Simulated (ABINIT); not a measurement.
## TiS: equation of state with PBE

Crystal: TiS.

```xyz
2
Lattice="3.2672 0.0000 0.0000 -1.6336 2.8295 0.0000 0.0000 0.0000 3.2171" Properties=species:S:1:pos:R:3 pbc="T T T"
Ti    1.6336    0.9432    0.0000
S     0.0000    0.0000    1.6085
```

The cell comes from a database or a generator and needn't be the stable form of this composition.

- Program: ABINIT 10.8.3 (patched build)
- Task: equation of state
- Functional: PBE
- Potentials or basis: JTH PAW PBE v2.0
- Cutoff: 544 eV
- k mesh: 9 × 9 × 8
- Occupations: fermi-dirac, width 0.05 eV
- Spin: no spin polarisation

| Item | Value |
| --- | --- |
| Equilibrium volume | 14.91 Å³/atom |
| Bulk modulus at fixed shape and positions | 143 GPa |
| Pressure derivative of the bulk modulus | 4.5 |

Energy against volume, from the lowest point:
| volume (Å³/atom) | energy (meV/atom) |
| --- | --- |
| 13.978 | 29.38 |
| 14.275 | 13.11 |
| 14.572 | 3.56 |
| 14.870 | 0.00 |
| 15.167 | 1.86 |
| 15.465 | 8.52 |
| 15.762 | 19.50 |

It took 2.8 min on 1 thread of Intel(R) Xeon(R) Platinum 8259CL CPU @ 2.50GHz (Skylake/Cascade Lake), with other jobs on the host, peak memory 0.15 GiB.

Caveat: pressures at fixed basis lie under the slope of the energies; the cell was scaled at fixed shape and fractional positions, which overstates the stiffness of a crystal with free parameters, most of all of layers and chains.
